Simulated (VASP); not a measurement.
A calculation with VASP 6.6.1 of MgRh (native input, structure from a POSCAR):

File INCAR:

```
PREC = Accurate
ENCUT = 520
EDIFF = 1E-7
ISMEAR = 0
SIGMA = 0.05
LREAL = False
LASPH = True
NELM = 60
ALGO = Normal
ISIF = 2
LWAVE = False
LCHARG = False
GGA = CA
```

File KPOINTS:

```
Automatic mesh
0
Gamma
  9 9 9
```

The input POSCAR:

```
MgRh
1.0
    3.0992000000      0.0000000000      0.0000000000
    0.0000000000      3.0992000000      0.0000000000
    0.0000000000      0.0000000000      3.0992000000
Rh Mg
1 1
Cartesian
    1.5496000000      1.5496000000      1.5496000000
    0.0000000000      0.0000000000      0.0000000000
```

Potentials or basis: VASP PAW LDA potentials, release 64 (Rh_pv, Mg_pv).

Launch:

```console
$ cat potpaw_LDA.64/Rh_pv/POTCAR potpaw_LDA.64/Mg_pv/POTCAR > POTCAR
$ mpirun -np 1 vasp_std > vasp.out
```

Q: Write the same calculation in another form: ASE script, structure from a CIF.

A: As run:

run.py

```python
from ase.calculators.vasp import Vasp
from ase.dft.bandgap import bandgap
from ase.io import read

atoms = read('MgRh.cif', primitive_cell=True, subtrans_included=False)
calc = Vasp(
    directory='calc',
    xc='lda',
    pp='LDA',
    setups='materialsproject',
    prec='Accurate',
    encut=520,
    ediff=1e-06,
    ismear=0,
    sigma=0.05,
    lreal=False,
    lasph=True,
    nelm=100,
    algo='Normal',
    isif=2,
    lwave=False,
    lcharg=False,
    kpts=[9, 9, 9],
    gamma=True,
    nbands=18,
)
atoms.calc = calc

print('energy (eV):', atoms.get_potential_energy())
print('free energy (eV):', atoms.get_potential_energy(force_consistent=True))
print('forces (eV/A):')
print(atoms.get_forces())
print('stress (eV/A^3, Voigt):', atoms.get_stress())
print('Fermi level (eV):', calc.get_fermi_level())
gap, top, bottom = bandgap(calc)
print('band gap (eV):', gap, 'from (spin, k, band)', top, 'to', bottom)
```

Contents of MgRh.cif:

```cif
data_MgRh
_cell_length_a 3.09920000
_cell_length_b 3.09920000
_cell_length_c 3.09920000
_cell_angle_alpha 90.00000000
_cell_angle_beta 90.00000000
_cell_angle_gamma 90.00000000
_space_group_name_H-M_alt 'Pm-3m'
_space_group_name_Hall '-P 4 2 3'
_space_group_IT_number 221
loop_
_space_group_symop_operation_xyz
'x,y,z'
'-x,-y,-z'
'-y,x,z'
'y,-x,-z'
'-x,-y,z'
'x,y,-z'
'y,-x,z'
'-y,x,-z'
'x,-y,-z'
'-x,y,z'
'-y,-x,-z'
'y,x,z'
'-x,y,-z'
'x,-y,z'
'y,x,-z'
'-y,-x,z'
'z,x,y'
'-z,-x,-y'
'z,-y,x'
'-z,y,-x'
'z,-x,-y'
'-z,x,y'
'z,y,-x'
'-z,-y,x'
'-z,x,-y'
'z,-x,y'
'-z,-y,-x'
'z,y,x'
'-z,-x,y'
'z,x,-y'
'-z,y,x'
'z,-y,-x'
'y,z,x'
'-y,-z,-x'
'x,z,-y'
'-x,-z,y'
'-y,z,-x'
'y,-z,x'
'-x,z,y'
'x,-z,-y'
'-y,-z,x'
'y,z,-x'
'-x,-z,-y'
'x,z,y'
'y,-z,-x'
'-y,z,x'
'x,-z,y'
'-x,z,-y'
loop_
_atom_site_label
_atom_site_type_symbol
_atom_site_symmetry_multiplicity
_atom_site_Wyckoff_symbol
_atom_site_fract_x
_atom_site_fract_y
_atom_site_fract_z
_atom_site_occupancy
Rh1 Rh 1 b 0.5000000000 0.5000000000 0.5000000000 1
Mg1 Mg 1 a 0.0000000000 0.0000000000 0.0000000000 1
```

Potentials or basis: VASP PAW LDA potentials, release 64 (Rh_pv, Mg_pv).

Command:

```bash
$ python run.py
```

Both were run:

|  | native input, structure from a POSCAR | ASE script, structure from a CIF |
| --- | --- | --- |
| Pressure | -6.1 GPa | -6.1 GPa |
| Band gap on the k mesh | none (metal or under the smearing width) | none (metal or under the smearing width) |

Keys that steer only the numerical path or the files written may differ.

Run times: of two timed runs behind this (LDA single point; inputs of 2 atoms), the shorter needed 12 s of wall time and the longer 18 s, on one MPI rank of Intel Xeon Platinum 8488C (Sapphire Rapids). The hosts were shared with other jobs, which can slow a run.
